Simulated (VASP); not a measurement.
Crystal: CdGa2Te4.

```xyz
7
Lattice="-3.0465 3.0465 5.9050 3.0465 -3.0465 5.9050 3.0465 3.0465 -5.9050" Properties=species:S:1:pos:R:3 pbc="T T T"
Te    1.4623   -1.4014    4.3106
Te    1.4014    1.4623    7.4994
Te    1.5842    4.4479   -1.5944
Te    1.6451    1.5842    1.5943
Cd    0.0000    0.0000    0.0000
Ga    0.0000    0.0000    5.9050
Ga    0.0000    3.0465    2.9525
```

- Program: VASP 6.6.1
- Task: single point
- Functional: PBE
- Potentials or basis: VASP PAW PBE potentials, release 64 (Te, Cd, Ga_d)
- Cutoff: 520 eV
- k mesh: 6 × 6 × 6
- Occupations: fermi-dirac, width 0.05 eV
- Spin: no spin polarisation

On this cell: pressure 4.5 GPa; largest force 0.694 eV/Å; band gap on the k mesh 1.34 eV, direct.

The same run follows on a disturbed copy (atoms moved at random, drawn with an rms of 0.05 Å):

```
CELL_PARAMETERS angstrom
-3.04650 3.04650 5.90500
3.04650 -3.04650 5.90500
3.04650 3.04650 -5.90500
ATOMIC_POSITIONS crystal
Te 0.12834 0.60758 0.00517
Te 0.87097 0.86479 0.46774
Te 0.58599 0.12347 0.98804
Te 0.39307 0.39970 0.51883
Cd 0.99722 0.00168 0.00173
Ga 0.50006 0.50031 0.99329
Ga 0.74933 0.24377 0.50182
```

Problem. What does the disturbed cell give?

Solution. The energy moves by +6.2 meV/atom; pressure 4.5 GPa; largest force 0.974 eV/Å; band gap on the k mesh 1.29 eV, direct.

Forces in eV/Å, atoms in the order of the input:
```
Te   0.221  0.552 -0.235
Te  -0.446  0.838  0.217
Te  -0.502 -0.271 -0.046
Te   0.598 -0.556  0.197
Cd   0.043 -0.250 -0.116
Ga   0.013 -0.155 -0.466
Ga   0.073 -0.159  0.449
```

Stress tensor (GPa, compression positive):
```
 4.83 -0.11  0.44
-0.11  4.74 -0.06
 0.44 -0.06  4.06
```

Caveats: spin-orbit coupling is left out, which moves the levels of the heavy elements.

A k mesh can miss the band edges.

Of two timed runs behind this (PBE single point; inputs of 7 atoms), the shorter took 5.9 min of wall time and the longer 19 min, on one MPI rank of Intel Xeon Platinum 8488C (Sapphire Rapids). Launch command: `mpirun -np 1 vasp_std > vasp.out`. The hosts were shared with other jobs.
